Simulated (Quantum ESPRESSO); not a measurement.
# SnS2 (Berndtite-2T) (P-3m1) in Quantum ESPRESSO: a series of runs, part 4 of 4

Quantum ESPRESSO 7.5. Earlier steps stand in the parts before.

## 5. Wannier functions, PBEsol

pw.in reads:

```
&CONTROL
  calculation = 'scf'
  prefix = 'pwscf'
  outdir = './tmp'
  pseudo_dir = './pseudo'
  tprnfor = .true.
  tstress = .true.
  disk_io = 'low'
/
&SYSTEM
  ibrav = 0
  nat = 3
  ntyp = 2
  ecutwfc = 72
  nbnd = 20
  occupations = 'smearing'
  smearing = 'fd'
  degauss = 0.00367493
/
&ELECTRONS
  conv_thr = 6d-10
  electron_maxstep = 120
  mixing_beta = 0.5
/
ATOMIC_SPECIES
Sn   118.7100 Sn.upf
S     32.0600 S.upf
CELL_PARAMETERS angstrom
   3.6390000000    0.0000000000    0.0000000000
  -1.8195000000    3.1514664444    0.0000000000
   0.0000000000    0.0000000000    5.8680000000
ATOMIC_POSITIONS crystal
Sn     0.0000000000    0.0000000000    0.0000000000
S      0.6666666667    0.3333333333    0.7500000000
S      0.3333333333    0.6666666667    0.2500000000
K_POINTS automatic
6 6 4 0 0 0
```

nscf.in reads:

```
&CONTROL
  calculation = 'nscf'
  prefix = 'pwscf'
  outdir = './tmp'
  pseudo_dir = './pseudo'
  disk_io = 'low'
/
&SYSTEM
  ibrav = 0
  nat = 3
  ntyp = 2
  ecutwfc = 72
  nbnd = 26
  occupations = 'smearing'
  smearing = 'fd'
  degauss = 0.00367493
  nosym = .true.
  noinv = .true.
/
&ELECTRONS
  conv_thr = 1d-09
  electron_maxstep = 120
  mixing_beta = 0.5
  diago_full_acc = .true.
/
ATOMIC_SPECIES
Sn   118.7100 Sn.upf
S     32.0600 S.upf
CELL_PARAMETERS angstrom
   3.6390000000    0.0000000000    0.0000000000
  -1.8195000000    3.1514664444    0.0000000000
   0.0000000000    0.0000000000    5.8680000000
ATOMIC_POSITIONS crystal
Sn     0.0000000000    0.0000000000    0.0000000000
S      0.6666666667    0.3333333333    0.7500000000
S      0.3333333333    0.6666666667    0.2500000000
K_POINTS crystal
75
  0.00000000   0.00000000   0.00000000 1.33333333e-02
  0.00000000   0.00000000   0.33333333 1.33333333e-02
  0.00000000   0.00000000   0.66666667 1.33333333e-02
  0.00000000   0.20000000   0.00000000 1.33333333e-02
  0.00000000   0.20000000   0.33333333 1.33333333e-02
  0.00000000   0.20000000   0.66666667 1.33333333e-02
[... 67 lines left out ...]
  0.80000000   0.80000000   0.33333333 1.33333333e-02
  0.80000000   0.80000000   0.66666667 1.33333333e-02
```

pw2wan.in reads:

```
&INPUTPP
  prefix = 'pwscf'
  outdir = './tmp'
  seedname = 'w'
  write_mmn = .true.
  write_amn = .true.
/
```

bands.in reads:

```
&CONTROL
  calculation = 'bands'
  prefix = 'pwscf'
  outdir = './tmp'
  pseudo_dir = './pseudo'
  disk_io = 'low'
/
&SYSTEM
  ibrav = 0
  nat = 3
  ntyp = 2
  ecutwfc = 72
  nbnd = 26
  occupations = 'smearing'
  smearing = 'fd'
  degauss = 0.00367493
/
&ELECTRONS
  conv_thr = 1d-08
  electron_maxstep = 120
  mixing_beta = 0.5
  diago_full_acc = .true.
/
ATOMIC_SPECIES
Sn   118.7100 Sn.upf
S     32.0600 S.upf
CELL_PARAMETERS angstrom
   3.6390000000    0.0000000000    0.0000000000
  -1.8195000000    3.1514664444    0.0000000000
   0.0000000000    0.0000000000    5.8680000000
ATOMIC_POSITIONS crystal
Sn     0.0000000000    0.0000000000    0.0000000000
S      0.6666666667    0.3333333333    0.7500000000
S      0.3333333333    0.6666666667    0.2500000000
K_POINTS crystal
87
  0.00000000   0.00000000   0.00000000 1
  0.04166700   0.00000000   0.00000000 1
  0.08333300   0.00000000   0.00000000 1
  0.12500000   0.00000000   0.00000000 1
  0.16666700   0.00000000   0.00000000 1
  0.20833300   0.00000000   0.00000000 1
[... 79 lines left out ...]
  0.33333300   0.33333300   0.41666700 1
  0.33333300   0.33333300   0.50000000 1
```

w.win reads:

```
num_wann = 12
num_bands = 21
guiding_centres = true
dis_froz_max = 11.09
dis_num_iter = 600
dis_mix_ratio = 0.5
dis_conv_tol = 1.0d-9
num_iter = 400
conv_tol = 1.0d-9
conv_window = 4
num_print_cycles = 40
fermi_energy = 7.4151
bands_plot = true
write_hr = true
mp_grid = 5 5 3
exclude_bands = 1-5
begin projections
Sn: s;p
S: s;p
end projections
begin unit_cell_cart
ang
  3.6390000000   0.0000000000   0.0000000000
 -1.8195000000   3.1514664444   0.0000000000
  0.0000000000   0.0000000000   5.8680000000
end unit_cell_cart
begin atoms_frac
Sn   0.0000000000   0.0000000000   0.0000000000
S    0.6666666667   0.3333333333   0.7500000000
S    0.3333333333   0.6666666667   0.2500000000
end atoms_frac
begin kpoint_path
G   0.0000000000   0.0000000000   0.0000000000  M   0.5000000000   0.0000000000   0.0000000000
M   0.5000000000   0.0000000000   0.0000000000  K   0.3333333333   0.3333333333   0.0000000000
K   0.3333333333   0.3333333333   0.0000000000  G   0.0000000000   0.0000000000   0.0000000000
G   0.0000000000   0.0000000000   0.0000000000  A   0.0000000000   0.0000000000   0.5000000000
A   0.0000000000   0.0000000000   0.5000000000  L   0.5000000000   0.0000000000   0.5000000000
L   0.5000000000   0.0000000000   0.5000000000  H   0.3333333333   0.3333333333   0.5000000000
H   0.3333333333   0.3333333333   0.5000000000  A   0.0000000000   0.0000000000   0.5000000000
L   0.5000000000   0.0000000000   0.5000000000  M   0.5000000000   0.0000000000   0.0000000000
K   0.3333333333   0.3333333333   0.0000000000  H   0.3333333333   0.3333333333   0.5000000000
end kpoint_path
bands_num_points = 12
begin kpoints
  0.00000000   0.00000000   0.00000000
  0.00000000   0.00000000   0.33333333
  0.00000000   0.00000000   0.66666667
  0.00000000   0.20000000   0.00000000
  0.00000000   0.20000000   0.33333333
  0.00000000   0.20000000   0.66666667
[... 67 lines left out ...]
  0.80000000   0.80000000   0.33333333
  0.80000000   0.80000000   0.66666667
end kpoints
```

Potentials or basis: PseudoDojo 0.4.1 SR PBEsol standard.

Command:

```console
$ OMP_NUM_THREADS=1 pw.x -in pw.in > pw.out
$ OMP_NUM_THREADS=1 pw.x -in nscf.in > nscf.out
$ wannier90.x -pp w
$ OMP_NUM_THREADS=1 pw2wannier90.x -in pw2wan.in > pw2wan.out
$ wannier90.x w
$ OMP_NUM_THREADS=1 pw.x -in bands.in > bands.out
```

pw.out:

```text
This program is part of the open-source Quantum ESPRESSO suite
     for quantum simulation of materials; please cite
[... 9 lines left out ...]
     --------------------
     sticks:   dense  smooth     PW     G-vecs:    dense   smooth      PW
     Sum         931     931    271                37493    37493    5823

     Using Slab Decomposition

     bravais-lattice index     =            0
     lattice parameter (alat)  =       6.8767  a.u.
     unit-cell volume          =     454.1313 (a.u.)^3
     number of atoms/cell      =            3
     number of atomic types    =            2
     number of electrons       =        26.00
     number of Kohn-Sham states=           20
     kinetic-energy cutoff     =      72.0000  Ry
     charge density cutoff     =     288.0000  Ry
     scf convergence threshold =      6.0E-10
     mixing beta               =       0.5000
     number of iterations used =            8  plain     mixing
     Exchange-correlation= PBESOL
                           (   1   4  10   8   0   0   0)

     celldm(1)=   6.876713  celldm(2)=   0.000000  celldm(3)=   0.000000
     celldm(4)=   0.000000  celldm(5)=   0.000000  celldm(6)=   0.000000

     crystal axes: (cart. coord. in units of alat)
               a(1) = (   1.000000   0.000000   0.000000 )
               a(2) = (  -0.500000   0.866025   0.000000 )
               a(3) = (   0.000000   0.000000   1.612531 )

     reciprocal axes: (cart. coord. in units 2 pi/alat)
               b(1) = (  1.000000  0.577350 -0.000000 )
[... 203 lines left out ...]
    13.4283  13.4889  16.7401  17.1546

          k = 0.0000-0.5774 0.0000 (  4694 PWs)   bands (ev):

   -14.2839 -14.1684 -14.1641 -14.0935 -14.0926  -5.2108  -4.5324  -0.2358
     2.2492   3.9178   4.1136   5.6362   6.4172   8.3593  11.0803  12.5004
    12.7644  14.2823  16.9829  17.6446

          k = 0.0000-0.5774 0.1550 (  4672 PWs)   bands (ev):

   -14.2840 -14.1684 -14.1641 -14.0934 -14.0926  -5.1625  -4.5637  -0.3261
     1.9980   4.1903   4.3150   5.9752   6.2384   8.0915  11.1702  12.8356
    13.1572  13.1596  16.7299  18.3170

          k = 0.0000-0.5774-0.3101 (  4672 PWs)   bands (ev):

   -14.2842 -14.1685 -14.1641 -14.0933 -14.0926  -5.1063  -4.6031  -0.4072
     1.7834   4.2785   4.8739   5.9561   6.0547   8.1357  11.3005  12.1386
    12.9532  13.6095  17.3039  18.1865

          k = 0.1667 0.2887 0.0000 (  4683 PWs)   bands (ev):
[... 61 lines left out ...]
   -14.2617 -14.1663 -14.1598 -14.1085 -14.1084  -5.9408  -4.5881   0.5982
     2.4082   4.1787   4.4957   6.3738   6.3820   8.8271  11.3025  12.5940
    13.0101  13.2774  16.3997  17.8030

          k =-0.1667 0.4811-0.1550 (  4693 PWs)   bands (ev):

   -14.2604 -14.1825 -14.1548 -14.1129 -14.0932  -5.2607  -4.4584  -0.1430
     2.2204   3.5277   4.0751   5.5562   6.2841   9.0942  11.9665  13.0179
    13.1237  13.4866  15.9958  17.4892

     the Fermi energy is     7.4016 ev

!    total energy              =    -201.41784019 Ry
     estimated scf accuracy    <          3.1E-11 Ry
     smearing contrib. (-TS)   =      -0.00000001 Ry
     internal energy E=F+TS    =    -201.41784018 Ry

     The total energy is F=E-TS. E is the sum of the following terms:
     one-electron contribution =     -83.94623989 Ry
     hartree contribution      =      56.42409560 Ry
     xc contribution           =     -56.32300851 Ry
     ewald contribution        =    -117.57268739 Ry

     convergence has been achieved in  10 iterations

     Forces acting on atoms (cartesian axes, Ry/au):

     atom    1 type  1   force =     0.00000000    0.00000000    0.00000000
     atom    2 type  2   force =    -0.00000000   -0.00000000   -0.00523763
     atom    3 type  2   force =     0.00000000    0.00000000    0.00523763

     Total force =     0.007407     Total SCF correction =     0.000011

     Computing stress (Cartesian axis) and pressure

          total   stress  (Ry/bohr**3)                   (kbar)     P=       14.74
   0.00010036  -0.00000000   0.00000000           14.76       -0.00        0.00
  -0.00000000   0.00010036   0.00000000           -0.00       14.76        0.00
   0.00000000   0.00000000   0.00009981            0.00        0.00       14.68

=------------------------------------------------------------------------------=
   JOB DONE.
=------------------------------------------------------------------------------=
```

Wall time 11 min (1 thread of Arm Neoverse N1, shared host); peak memory 0.2 GiB.

Results:

```yaml
Free_energy: -2740.4293 eV
Pressure: 1.5 GPa
Largest_force: 0.135 eV/Å
Band_gap_on_the_k_mesh: 1.35 eV, indirect (least direct gap 1.85 eV)
Band_gap_along_the_path: 1.31 eV, indirect (least direct gap 1.85 eV)
Total_Wannier_spread: 16.55 Å² over 12 functions
RMS_miss_of_the_Wannier_bands: 0.014 eV
```

Forces in eV/Å, atoms in the order of the input:
```
Sn   0.000  0.000  0.000
S    0.000  0.000 -0.135
S    0.000  0.000  0.135
```

Levels at the corners of the path, in eV from the valence-band top:
| point | band 10 | band 11 | band 12 | band 13 | band 14 | band 15 | band 16 | band 17 |
| --- | --- | --- | --- | --- | --- | --- | --- | --- |
| Γ | -0.68 | -0.41 | -0.41 | -0.01 | 1.84 | 3.50 | 5.32 | 5.32 |
| M | -2.83 | -2.63 | -1.11 | -0.33 | 1.61 | 4.33 | 5.75 | 6.02 |
| K | -3.67 | -3.32 | -1.48 | -1.48 | 1.93 | 6.90 | 6.90 | 7.66 |
| Γ | -0.68 | -0.41 | -0.41 | -0.01 | 1.84 | 3.50 | 5.32 | 5.32 |
| A | -0.77 | -0.77 | -0.26 | -0.26 | 3.03 | 3.58 | 5.05 | 5.05 |
| L | -2.47 | -1.87 | -0.79 | -0.69 | 1.39 | 4.55 | 5.39 | 6.21 |
| H | -4.20 | -3.71 | -0.38 | -0.38 | 3.01 | 5.23 | 5.23 | 6.97 |
| A | -0.77 | -0.77 | -0.26 | -0.26 | 3.03 | 3.58 | 5.05 | 5.05 |
| L | -2.47 | -1.87 | -0.79 | -0.69 | 1.39 | 4.55 | 5.39 | 6.21 |
| M | -2.83 | -2.63 | -1.11 | -0.33 | 1.61 | 4.33 | 5.75 | 6.02 |
| K | -3.67 | -3.32 | -1.48 | -1.48 | 1.93 | 6.90 | 6.90 | 7.66 |
| H | -4.20 | -3.71 | -0.38 | -0.38 | 3.01 | 5.23 | 5.23 | 6.97 |

Wannier functions:
| function | nearest atom | distance (Å) | spread (Å²) | on-site energy from the reference level (eV) |
| --- | --- | --- | --- | --- |
| 1 | 1 Sn | 0.63 | 1.90 | 0.12 |
| 2 | 1 Sn | 0.63 | 1.93 | 0.23 |
| 3 | 1 Sn | 0.63 | 1.90 | 0.12 |
| 4 | 1 Sn | 0.63 | 1.90 | 0.12 |
| 5 | 2 S | 0.56 | 1.11 | -3.32 |
| 6 | 2 S | 0.49 | 1.14 | -3.80 |
| 7 | 2 S | 0.56 | 1.11 | -3.32 |
| 8 | 2 S | 0.56 | 1.11 | -3.32 |
| 9 | 3 S | 0.56 | 1.11 | -3.31 |
| 10 | 3 S | 0.49 | 1.13 | -3.86 |
| 11 | 3 S | 0.56 | 1.11 | -3.31 |
| 12 | 3 S | 0.56 | 1.11 | -3.31 |

Parts of the spread (Å²): invariant 13.58, diagonal 0.018, off-diagonal 2.95, total 16.55. Against the direct bands the interpolation misses by 14 meV (root mean square) and 55 meV at most, for states up to 1 eV over the reference level.

Caveat: spin-orbit coupling is left out, which moves the levels of the heavy elements; the Wannier minimisation didn't converge; this functional lacks dispersion, which binds the layers, so the pressure and a relaxed spacing across them are unreliable.

## 6. Overview

| task | level | potentials or basis | spin | cell | k mesh | q mesh | k mesh for the Wannier functions | projections | mesh quality | pressure (GPa) | largest force (eV/Å) |
| --- | --- | --- | --- | --- | --- | --- | --- | --- | --- | --- | --- |
| dielectric tensor | PBE | PseudoDojo 0.4 FR PBE standard | SOC, no magnetisation | as given | 6 × 6 × 4, shifted | - | - | - | not flagged | 4.6 | 0.28 |
| phonons | AM05 | PseudoDojo 0.4.1 SR PBE standard | off | relaxed | 6 × 6 × 4, shifted | - | - | - | not flagged | 0.2 | - |
| phonon dispersion | PBEsol | PseudoDojo 0.4.1 SR PBEsol standard | off | relaxed | 4 × 4 × 2, shifted | 2 × 2 × 2 | - | - | coarse | 0.0 | - |
| Wannier functions | PBEsol | PseudoDojo 0.4.1 SR PBEsol standard | off | as given | 6 × 6 × 4 | - | 5 × 5 × 3 | Sn sp, S sp | not flagged | 1.5 | 0.13 |

Alike in all rows: cutoff (eV) 980; smearing fermi-dirac 0.05 eV.

Caveats: some runs use coarse meshes; this functional lacks dispersion, which binds the layers, so the pressure and a relaxed spacing across them are unreliable; the layers were relaxed without a dispersion term, so their spacing and the soft interlayer modes are unreliable (some runs); the cell is more than 3 GPa from zero pressure, which shifts response properties (some runs); the potentials were made for another functional, which shifts forces and pressure (some runs); spin-orbit coupling is left out, which moves the levels of the heavy elements (some runs); the Wannier minimisation didn't converge (some runs).

Total energies depend on the potentials used, so only differences within one code and one set of settings carry meaning.
